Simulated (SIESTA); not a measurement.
**IrPt under changes of volume**

One of the cells (15.111 Å³/atom); the others are scaled copies at fixed shape and fractional positions:

```
CELL_PARAMETERS angstrom
1.39242 0.80392 4.49970
-1.39242 0.80392 4.49970
0.00000 -1.60783 4.49970
ATOMIC_POSITIONS crystal
Pt 0.50000 0.50000 0.50000
Ir 0.00000 0.00000 0.00000
```

The cell comes from a database or a generator and needn't be the stable form of this composition.

| Item | Value |
| --- | --- |
| Program | SIESTA 5.4.2 |
| Functional | LDA |
| Potentials or basis | PseudoDojo 0.4 standard (LDA files) |
| Basis | DZP (energy shift 0.003 Ry; two zetas on semicore shells) |
| Grid cutoff | 800 Ry |
| Energy shift | 0.003 Ry |
| k mesh | 11 × 11 × 11 |
| Occupations | fermi-dirac, width 0.05 eV |
| Spin | no spin polarisation |

```tsv
volume (Å³/atom)	energy over the lowest point (meV/atom)	pressure (GPa)
14.204	3.63	6.0
14.506	0.00	-1.7
14.809	10.08	-8.6
15.111	?	?
15.413	64.65	-19.7
15.715	106.34	-24.2
16.017	156.00	-28.1
```

What does the run at 15.111 Å³/atom give?

Energy over the lowest point 32.14 meV/atom; pressure -14.5 GPa.

Worked out: A Birch-Murnaghan fit of order 3 (a polynomial in V^(-2/3)) to the other rows has its minimum at 14.43 Å³/atom with B0 = V·E''(V) = 358 GPa and B' = 5.3 at fixed shape and positions, which overstates the stiffness. It gives 32.13 meV/atom at 15.111 Å³/atom, against the run's 32.14, and -dE/dV = -14.6 GPa, against -14.5.

Energies are extrapolated to zero smearing.

Caveats: short orbitals over semicore shells can move pressures by several GPa; the basis of atomic orbitals isn't converged, which shifts pressures, moduli and gaps.

Time and hardware: 7 timed runs behind this (LDA single point; inputs of 2 atoms) took 2.3 to 2.8 min of wall time each (median 2.5 min), on one thread of Arm Neoverse V1. Launch command of the longest: `siesta IrPt.fdf > IrPt.out 2>&1`. The hosts were shared with other jobs, which can slow a run.
